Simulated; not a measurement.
The system is CrB2.

```
Cr B
1.0
     2.97000    0.00000    0.00000
    -1.48500    2.57210    0.00000
     0.00000    0.00000    3.07000
Cr B
1 2
Direct
  0.00000 0.00000 0.00000
  0.66667 0.33333 0.50000
  0.33333 0.66667 0.50000
```

Base run:

* Program: an electronic-structure code
* Functional: PBEsol
* Potentials or basis: built-in PAW
* Cutoff: 420 eV (not typed: the program's choice for these potentials)
* k mesh: 10 × 10 × 9
* Occupations: fermi-dirac, width 0.05 eV
* Spin: collinear spin, ferromagnetic start
* Starting moments: [3.0, 0.0, 0.0] μB
* Hubbard terms: Cr d U = 4 eV

Its results: band gap on the k mesh none (metal or under the smearing width); pressure 11.6 GPa; net moment 2.56 μB per cell; site moments Cr +2.57; B -0.09 μB.

Question: The run is repeated on the same cell with these changes: hubbard terms from Cr d U = 4 eV to Cr d U = 3 eV. What comes out?

Answer: Band gap on the k mesh none (metal or under the smearing width); pressure 5.4 GPa; net moment 2.33 μB per cell; site moments Cr +2.33; B -0.07 μB.

Caveats: the magnetic or orbital state may not be the lowest; a cell with one magnetic atom can't hold antiferromagnetic order, which such compounds often take; the PAW data sets come from PBE, with cores solved anew for the run's functional, which leaves a small shift of forces and pressure; the U is typed as a test and isn't derived for this compound.

Run times: of two timed runs behind this (inputs of 3 atoms), the shorter took 7.4 s of wall time and the longer 43 s, on 2 threads of Arm Neoverse V2. Launch command: `dft run input.yaml --threads 2 --pin off --max-ram 5632MiB --backend cpu --events-out ev --progress --plain --runs-dir out`. The hosts were shared with other jobs. The program was a development build.
